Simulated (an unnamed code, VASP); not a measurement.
# One calculation of AgCl, two programs

```
CELL_PARAMETERS angstrom
0.00000 2.80557 2.80557
2.80557 0.00000 2.80557
2.80557 2.80557 0.00000
ATOMIC_POSITIONS crystal
Ag 0.50000 0.50000 0.50000
Cl 0.00000 0.00000 0.00000
```

Alike in both runs: task single point; functional PBEsol; k mesh 8 × 8 × 8; occupations gaussian, width 0.02 eV; no spin polarisation.

|  | VASP | unnamed code |
| --- | --- | --- |
| version | VASP 6.6.1 | unnamed code |
| potentials or method | VASP PAW PBE potentials, release 64 (Ag, Cl) | scalar-relativistic, plane waves, PAW |
| plane-wave cutoff (eV) | 520 | 420 |
| valence electrons in the cell | 18 | 26 |

|  | VASP | unnamed code | unnamed code less VASP |
| --- | --- | --- | --- |
| gap on the k mesh at the Fermi level (eV) | 0.74 | 0.74 | +0.002 |
| least direct gap on the mesh (eV) | 2.93 | 2.93 | -0.001 |
| pressure (GPa) | -4.1 | -4.0 | +0.09 |

The two sets of potentials don't hold the same shells in valence.

Caveats: the PAW data sets were made with another functional, which shifts forces and pressure a little (VASP). A k mesh can miss the band edges.
